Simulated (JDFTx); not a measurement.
# GaP (P6_3mc) in JDFTx: a series of runs

Aim: see how the results for GaP move with the level of theory and the settings. Levels: PBEsol, PBE+D3. Tasks: relaxation of cell and atoms.

All numbers are computed with JDFTx 1.7.0 (patched build); they aren't measurements. Logs are shortened: lines on timing, memory, paths and dates and some standing lists are left out, and cuts for length are marked. The log counts tension as positive stress, the text compression.

**1. Starting point**

The structure is hexagonal, space group P6_3mc (No. 186). The conventional cell has a = 3.842 Å, b = 3.842 Å, c = 6.333 Å, α = 90.00°, β = 90.00°, γ = 120.00°. Ga (site symmetry 3m) has 4 P at 2.36 to 2.37 Å as nearest neighbours. Around P (site symmetry 3m) lie 4 Ga at 2.36 to 2.37 Å.

Measurements of this composition are mostly on another form, of space group No. 216.

**2. Relaxation of cell and atoms, PBEsol**

Input file GaP.in:

```
lattice Hexagonal 7.2597965397 11.9675084254
coords-type Lattice
ion Ga     0.3333333333     0.6666666667     0.0000544900 1
ion Ga     0.6666666667     0.3333333333     0.5000544900 1
ion P      0.3333333333     0.6666666667     0.3739455100 1
ion P      0.6666666667     0.3333333333     0.8739455100 1

ion-species pseudo/Ga.upf
ion-species pseudo/P.upf
elec-cutoff 40 320
elec-ex-corr gga-PBEsol
kpoint-folding 6 6 3
elec-smearing Fermi 0.0018374661
elec-n-bands 25
electronic-SCF nIterations 100 energyDiffThreshold 1e-09
electronic-minimize nIterations 30 energyDiffThreshold 1e-7
forces-output-coords Cartesian
lattice-minimize nIterations 40 energyDiffThreshold 1e-6

dump-name run.$VAR
dump End Ecomponents EigStats BandEigs Kpoints Forces Stress
```

Potentials or basis: PseudoDojo-SR-PBEsol-0.4.1-standard.

Launch:

```console
> jdftx -c 1 -i GaP.in -o GaP.out
```

The program printed:

```text
*************** JDFTx 1.7.0 (patched build) ***************

Input parsed successfully to the following command list (including defaults):
[... the input with its defaults ...]

---------- Setting up symmetries ----------

Found 24 point-group symmetries of the bravais lattice
Found 12 space-group symmetries with basis
Applied RMS atom displacement 4.19145e-10 bohrs to make symmetries exact.

---------- Initializing the Grid ----------
R =
[       7.2598      -3.6299            0  ]
[            0      6.28717            0  ]
[            0            0      11.9675  ]
unit cell volume = 546.24
G =
[   0.865477   0.499683         -0  ]
[          0   0.999366          0  ]
[          0         -0    0.52502  ]
Minimum fftbox size, Smin = [  60  60  100  ]
Chosen fftbox size, S = [  60  60  100  ]

---------- Initializing tighter grid for wavefunction operations ----------
R =
[       7.2598      -3.6299            0  ]
[            0      6.28717            0  ]
[            0            0      11.9675  ]
unit cell volume = 546.24
G =
[   0.865477   0.499683         -0  ]
[          0   0.999366          0  ]
[          0         -0    0.52502  ]
Minimum fftbox size, Smin = [  44  44  72  ]
Chosen fftbox size, S = [  48  48  72  ]

---------- Exchange Correlation functional ----------
Initalized PBEsol GGA exchange.
Initalized PBEsol GGA correlation.

---------- Setting up pseudopotentials ----------
Width of ionic core gaussian charges (only for fluid interactions / plotting) set to 0

Reading pseudopotential file 'pseudo/Ga.upf':
  'Ga' pseudopotential, 'PBESOL' functional
  Generated using ONCVPSP code by D. R. Hamann
  13 valence electrons, 3 orbitals, 6 projectors, 1001 radial grid points, with lMax = 2
    3D    l: 2   occupation: 10.0   eigenvalue: -0.704192
    4S    l: 0   occupation:  2.0   eigenvalue: -0.329374
    4P    l: 1   occupation:  1.0   eigenvalue: -0.094479
  Core radius for overlap checks: 1.84 bohrs.

Reading pseudopotential file 'pseudo/P.upf':
  'P' pseudopotential, 'PBESOL' functional
  Generated using ONCVPSP code by D. R. Hamann
  5 valence electrons, 2 orbitals, 6 projectors, 1001 radial grid points, with lMax = 2
    3S    l: 0   occupation:  2.0   eigenvalue: -0.511448
    3P    l: 1   occupation:  3.0   eigenvalue: -0.201377
  Core radius for overlap checks: 1.66 bohrs.

Initialized 2 species with 4 total atoms.

Folded 1 k-points by 6x6x3 to 108 k-points.

---------- Setting up k-points, bands, fillings ----------
Adding inversion symmetry to k-mesh for non-inversion-symmetric unit cell.
Reduced to 14 k-points under symmetry.
[... 25 lines left out ...]
	FillingsUpdate:  mu: +0.318482281  nElectrons: 36.000000
LCAOMinimize: Iter:   4  F: -147.4911488292129604  |grad|_K:  1.032e-07  alpha:  8.551e-01  linmin:  4.654e-05  cgtest: -1.153e-02
LCAOMinimize: Converged (|Delta F|<1.000000e-06 for 2 iters).

--------- Lattice Minimization ---------

-------- Electronic minimization -----------
Will mix electronic density at each iteration.
	FillingsUpdate:  mu: +0.318482281  nElectrons: 36.000000
	FillingsUpdate:  mu: +0.298619768  nElectrons: 36.000000
SCF: Cycle:  0   F: -147.585408496103582   dF: -9.426e-02   |Residual|: 7.375e-02   |deigs|: 3.911e-02
	FillingsUpdate:  mu: +0.299567514  nElectrons: 36.000000
SCF: Cycle:  1   F: -147.588358157448567   dF: -2.950e-03   |Residual|: 4.286e-02   |deigs|: 5.673e-03
	FillingsUpdate:  mu: +0.303328941  nElectrons: 36.000000
SCF: Cycle:  2   F: -147.588896277938318   dF: -5.381e-04   |Residual|: 6.358e-03   |deigs|: 5.650e-03
	FillingsUpdate:  mu: +0.303340592  nElectrons: 36.000000
SCF: Cycle:  3   F: -147.588920802902095   dF: -2.452e-05   |Residual|: 2.886e-03   |deigs|: 5.877e-04
	FillingsUpdate:  mu: +0.303898280  nElectrons: 36.000000
SCF: Cycle:  4   F: -147.588927482403989   dF: -6.680e-06   |Residual|: 8.400e-04   |deigs|: 6.777e-04
	FillingsUpdate:  mu: +0.303878226  nElectrons: 36.000000
SCF: Cycle:  5   F: -147.588928985053258   dF: -1.503e-06   |Residual|: 3.034e-04   |deigs|: 1.224e-04
	FillingsUpdate:  mu: +0.303908930  nElectrons: 36.000000
[... 53 lines left out ...]
# Energy components:
   Eewald =      -96.3911332708820368
       EH =       52.2727225256062482
     Eloc =     -133.2696561042772032
      Enl =      -74.0414707199023923
      Exc =      -45.5251791994351507
 Exc_core =       19.0135165413428595
       KE =      130.3522701821237035
-------------------------------------
     Etot =     -147.5889300454239503
       TS =        0.0000000055025444
-------------------------------------
        F =     -147.5889300509265070

LatticeMinimize: Iter:   0  F: -147.588930050926507  |grad|_K:  2.027e-03

#--- Lowdin population analysis ---
# oxidation-state Ga +0.097 +0.097
# oxidation-state P -0.052 -0.052

-------- Electronic minimization -----------
Will mix electronic density at each iteration.
	FillingsUpdate:  mu: +0.303906846  nElectrons: 36.000000
	FillingsUpdate:  mu: +0.304134293  nElectrons: 36.000000
SCF: Cycle:  0   F: -147.588934016281172   dF: -4.264e-07   |Residual|: 7.386e-05   |deigs|: 2.922e-05
	FillingsUpdate:  mu: +0.304129863  nElectrons: 36.000000
SCF: Cycle:  1   F: -147.588934023622841   dF: -7.342e-09   |Residual|: 3.258e-05   |deigs|: 2.751e-05
	FillingsUpdate:  mu: +0.304126163  nElectrons: 36.000000
SCF: Cycle:  2   F: -147.588934025228980   dF: -1.606e-09   |Residual|: 1.381e-05   |deigs|: 2.245e-05
	FillingsUpdate:  mu: +0.304126173  nElectrons: 36.000000
SCF: Cycle:  3   F: -147.588934025421452   dF: -1.925e-10   |Residual|: 1.242e-05   |deigs|: 1.788e-05
	FillingsUpdate:  mu: +0.304125882  nElectrons: 36.000000
SCF: Cycle:  4   F: -147.588934025477243   dF: -5.579e-11   |Residual|: 5.172e-06   |deigs|: 1.839e-05
SCF: Converged (|Delta E|<1.000000e-09 for 2 iters).

Setting wave functions to eigenvectors of Hamiltonian
LatticeMinimize: 	Wolfe criterion not satisfied: alpha: 1  (E-E0)/|gdotd0|: -0.967487  gdotd/gdotd0: 0.927961 (taking cubic step)

-------- Electronic minimization -----------
Will mix electronic density at each iteration.
	FillingsUpdate:  mu: +0.304125882  nElectrons: 36.000000
	FillingsUpdate:  mu: +0.304580524  nElectrons: 36.000000
SCF: Cycle:  0   F: -147.588941075029453   dF: -1.708e-06   |Residual|: 1.508e-04   |deigs|: 2.388e-05
	FillingsUpdate:  mu: +0.304571630  nElectrons: 36.000000
SCF: Cycle:  1   F: -147.588941103849038   dF: -2.882e-08   |Residual|: 6.475e-05   |deigs|: 3.672e-05
	FillingsUpdate:  mu: +0.304564408  nElectrons: 36.000000
SCF: Cycle:  2   F: -147.588941110382763   dF: -6.534e-09   |Residual|: 2.709e-05   |deigs|: 2.894e-05
	FillingsUpdate:  mu: +0.304564376  nElectrons: 36.000000
SCF: Cycle:  3   F: -147.588941111168566   dF: -7.858e-10   |Residual|: 2.417e-05   |deigs|: 1.725e-05
	FillingsUpdate:  mu: +0.304563728  nElectrons: 36.000000
SCF: Cycle:  4   F: -147.588941111368143   dF: -1.996e-10   |Residual|: 7.780e-06   |deigs|: 1.766e-05
SCF: Converged (|Delta E|<1.000000e-09 for 2 iters).
[... 226 lines left out ...]
# Energy components:
   Eewald =      -96.5916762363032007
       EH =       52.1629063182435004
     Eloc =     -132.9688337302818866
      Enl =      -74.0316256919409739
      Exc =      -45.5317100991430692
 Exc_core =       19.0135167299463319
       KE =      130.3584632643841132
-------------------------------------
     Etot =     -147.5889594450952131
       TS =        0.0000000051956114
-------------------------------------
        F =     -147.5889594502908153

LatticeMinimize: Iter:   4  F: -147.588959450290815  |grad|_K:  4.762e-05  alpha:  1.000e+00  linmin:  9.266e-01
LatticeMinimize: Converged (|Delta F|<1.000000e-06 for 2 iters).

#--- Lowdin population analysis ---
# oxidation-state Ga +0.096 +0.096
# oxidation-state P -0.051 -0.051

Dumping 'run.eigStats' ...
	eMin: -0.260992 at state 6 ( [ +0.000000 +0.500000 +0.000000 ] spin 0 )
	HOMO: +0.283441 at state 0 ( [ +0.000000 +0.000000 +0.000000 ] spin 0 )
	mu  : +0.307076
	LUMO: +0.330499 at state 0 ( [ +0.000000 +0.000000 +0.000000 ] spin 0 )
	eMax: +0.587090 at state 7 ( [ +0.000000 +0.500000 +0.333333 ] spin 0 )
	HOMO-LUMO gap: +0.047058
	Optical gap  : +0.047058 at state 0 ( [ +0.000000 +0.000000 +0.000000 ] spin 0 )
Done!
[note: mu as printed may lie anywhere between the filled and the empty levels]
```

Wall time 4.8 min (1 thread of Arm Neoverse V2, shared host); peak memory 0.22 GiB.

What came out:

| Quantity | Value |
| --- | --- |
| Free energy | -4016.1002 eV |
| Relaxed volume | 20.11 Å³/atom |
| Relaxed cell | a = 3.834 Å, b = 3.834 Å, c = 6.318 Å, α = 90.00°, β = 90.00°, γ = 120.00° |
| Space group after relaxing (to 0.05 Å) | P6_3mc (No. 186) |
| Energy gained by relaxing | 0.2 meV/atom |
| Ionic steps | 5 |
| Pressure after relaxing | 0.0 GPa |
| Band gap on the k mesh | 1.28 eV, direct |

Step by step:
| step | energy change (eV) | largest force (eV/Å) | pressure (GPa) | volume (Å³) |
| --- | --- | --- | --- | --- |
| 1 | 0.0000 | 0.0003 | -0.51 | 80.94 |
| 2 | -0.0003 | 0.0001 | -0.40 | 80.84 |
| 3 | -0.0008 | 0.0002 | -0.01 | 80.48 |
| 4 | -0.0008 | 0.0001 | -0.01 | 80.46 |
| 5 | -0.0008 | 0.0001 | 0.01 | 80.44 |

Final structure:
```
Ga P
1.0
     3.83417    0.00000    0.00000
    -1.91709    3.32049    0.00000
     0.00000    0.00000    6.31832
Ga P
2 2
Direct
  0.33333 0.66667 0.00005
  0.66667 0.33333 0.50005
  0.33333 0.66667 0.37395
  0.66667 0.33333 0.87395
```

Caveat: an odd mesh through Γ misses points on the zone boundary, where band edges often lie.

**3. Relaxation of cell and atoms, PBE+D3**

GaP.in, as its differences from that of step 2:

```diff
@@ -1,2 +1,5 @@
-lattice Hexagonal 7.2597965397 11.9675084254
+lattice \
+    7.2597965397    -3.6298982698     0.0000000000 \
+    0.0000000000     6.2871682298     0.0000000000 \
+    0.0000000000     0.0000000000    11.9675084254
 coords-type Lattice
@@ -10,3 +13,4 @@
 elec-cutoff 40 320
-elec-ex-corr gga-PBEsol
+elec-ex-corr gga-PBE
+van-der-waals D3
 kpoint-folding 6 6 3
```

Potentials or basis: PseudoDojo-SR-PBE-0.5-standard.

Launch:

```console
> jdftx -c 1 -i GaP.in -o GaP.out
```

Wall time 4.9 min (1 thread of Intel Xeon Platinum 8488C (Sapphire Rapids), shared host); peak memory 0.22 GiB.

Results (log left out):

```
Free energy                            : -4014.9830 eV
Relaxed volume                         : 20.50 Å³/atom
Relaxed cell                           : a = 3.857 Å, b = 3.857 Å, c = 6.363 Å, α = 90.00°, β = 90.00°, γ = 120.00°
Space group after relaxing (to 0.05 Å) : P6_3mc (No. 186)
Energy gained by relaxing              : 0.9 meV/atom
Ionic steps                            : 6
Pressure after relaxing                : 0.0 GPa
Band gap on the k mesh                 : 1.34 eV, direct
Loewdin charges                        : Ga +0.13; P -0.09 e
```

Step by step:
| step | energy change (eV) | largest force (eV/Å) | pressure (GPa) | volume (Å³) |
| --- | --- | --- | --- | --- |
| 1 | 0.0000 | 0.0155 | 1.07 | 80.94 |
| 2 | -0.0013 | 0.0064 | 0.83 | 81.16 |
| 3 | -0.0034 | 0.0073 | 0.13 | 81.85 |
| 4 | -0.0034 | 0.0141 | -0.03 | 82.01 |
| 5 | -0.0034 | 0.0014 | -0.02 | 81.99 |
| 6 | -0.0034 | 0.0013 | -0.02 | 81.99 |

Final structure:
```yaml
crystal:
  lattice:
    - [3.85724, 0.00000, 0.00000]
    - [-1.92862, 3.34047, 0.00000]
    - [0.00000, 0.00000, 6.36314]
  atoms:
    - { symbol: Ga, position: [0.33333, 0.66667, 0.00018] }
    - { symbol: Ga, position: [0.66667, 0.33333, 0.50018] }
    - { symbol: P, position: [0.33333, 0.66667, 0.37382] }
    - { symbol: P, position: [0.66667, 0.33333, 0.87382] }
```

Levels at points of the mesh, in eV from the valence-band top:
```
           k point  band 14  band 15  band 16  band 17  band 18  band 19  band 20  band 21  band 22  band 23
(0.00, 0.00, 0.00)    -1.22    -1.22    -0.19     0.00     0.00     1.34     1.72     3.66     3.66     4.02
(0.00, 0.50, 0.00)    -5.63    -4.14    -2.70    -2.43    -1.19     1.54     2.83     3.80     4.63     5.82
```

Caveat: an odd mesh through Γ misses points on the zone boundary, where band edges often lie. As with any semilocal functional, this PBE gap is likely too small.
